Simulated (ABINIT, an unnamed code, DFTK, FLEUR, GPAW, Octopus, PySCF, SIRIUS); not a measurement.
## Li2S: 8 runs at one level of theory

```
S Li
1.0
     0.00000    2.84450    2.84450
     2.84450    0.00000    2.84450
     2.84450    2.84450    0.00000
S Li
1 2
Direct
  0.00000 0.00000 0.00000
  0.75000 0.75000 0.75000
  0.25000 0.25000 0.25000
```

Alike in all runs: functional PBEsol; k mesh 8 × 8 × 8; occupations fermi-dirac, width 0.05 eV; no spin polarisation; no spin-orbit coupling. Pressure is positive in compression and, in plane waves, holds the error of the finite cutoff.

```tsv
program and potentials	plane-wave cutoff (eV)	notes	band gap (eV)	pressure (GPa)
SIRIUS, all-electron FP-LAPW, apw+lo standard	-	-	3.22	-
GPAW, PAW data sets generated for this functional	800	2.67 valence electrons an atom on average	3.21	-0.56
unnamed code, all-electron LAPW, scalar-relativistic	-	-	?	?
PySCF, DZVP-MOLOPT-SR/GTH-PBE (potentials made for PBE)	-	atomic basis; potentials made for PBE; 4 valence electrons an atom on average	3.63	-
DFTK, PseudoDojo SR PBEsol 0.4.1 standard (PBEsol)	1007	4 valence electrons an atom on average	3.22	-0.75
Octopus, pseudodojo_pbesol (PseudoDojo 0.4, PBEsol)	-	4 valence electrons an atom on average	3.22	-
FLEUR, all-electron, FLAPW	-	-	3.22	-
ABINIT, PseudoDojo NC SR PBEsol v0.4.1 standard	1007	4 valence electrons an atom on average	3.22	-0.75
```

**Question.** Estimate from the other rows what the run with the unnamed code, all-electron LAPW, scalar-relativistic gave.

**Answer.** Band gap 3.22 eV; pressure -0.76 GPa. The other rows, which needn't bracket it: band gap 3.21 to 3.63; pressure -0.75 to -0.56.

Time and hardware: PBEsol single point in the unnamed code, 0.8 s on 2 threads. The hosts were shared, so the times are rough. The unnamed code was a development build.
